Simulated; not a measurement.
## AlPO4: Field gradients at the nuclei

The cell is a COD entry whose atoms were relaxed with PBE, the cell held.

```xyz
18
Lattice="4.9458 0.0000 0.0000 -2.4729 4.2832 0.0000 0.0000 0.0000 10.9526" Properties=species:S:1:pos:R:3 pbc="T T T"
Al    2.2887    0.0000    3.6509
Al   -1.1443    1.9821    7.3017
Al    1.3286    2.3011    0.0000
P     2.2884    0.0000    9.1272
P    -1.1442    1.9818    1.8254
P     1.3287    2.3014    5.4763
O     1.3049    1.2786    4.3229
O     3.1860    0.4908    7.9738
O     2.9278    2.5138    0.6721
O     0.4549    1.7694    6.6297
O    -1.1680    3.0046    2.9788
O     0.7131    3.7924   10.2805
O     1.3813    1.1312    9.6454
O     3.2755    0.6306    2.3436
O     2.7619    2.5213    5.9945
O     0.2890    1.7618    1.3072
O    -1.0916    3.1520    8.6090
O     0.8026    3.6525    4.9581
```

Atom numbers follow the list; atoms alike are taken as one site, whose name carries the number of the first.

Method: Kohn–Sham DFT, PBE, plane waves and PAW, scalar-relativistic, 420 eV cutoff, Γ-centred 5×5×2 k-points, Fermi–Dirac smearing 0.02 eV.

V_zz is the principal component of the electric field gradient with the largest magnitude, η = (V_xx − V_yy)/V_zz and C_Q = eQV_zz/h.

Al-27: I = 5/2, Q = 146.6 mb; 17O: I = 5/2, Q = -25.58 mb. Quadrupole moments are those of Pyykkö's year-2017 table.

```csv
site,atoms (order as listed),first shell,V_zz (10²¹ V/m²),η,C_Q (MHz)
Al,"1, 2, 3",4 O at 1.75–1.76 Å,1.01,0.37,3.58
P,"4, 5, 6",4 O at 1.54 Å,0.45,0.88,–
O7,"7, 8, 9, 10, 11, 12","1 P at 1.54 Å, 1 Al at 1.75 Å, angle 140°",10.64,0.21,-6.58
O13,"13, 14, 15, 16, 17, 18","1 P at 1.54 Å, 1 Al at 1.76 Å, angle 139°",10.59,0.16,-6.55
```

At O7 and O13 V_zz points along the shorter of its two bonds, to P (within 9°) in each case.

P has no stable isotope with a ground-state quadrupole moment in the table, so no C_Q is given.

A run of the calculation behind this (18 atoms in its input) took 85 s of wall time on one thread of Arm Neoverse V1. Launch command: `dft run input.yaml --threads 1 --pin off --max-ram 2560MiB --backend cpu --events-out ev --progress --plain --runs-dir out`. The host was shared, so the time is rough. The program was a development build.
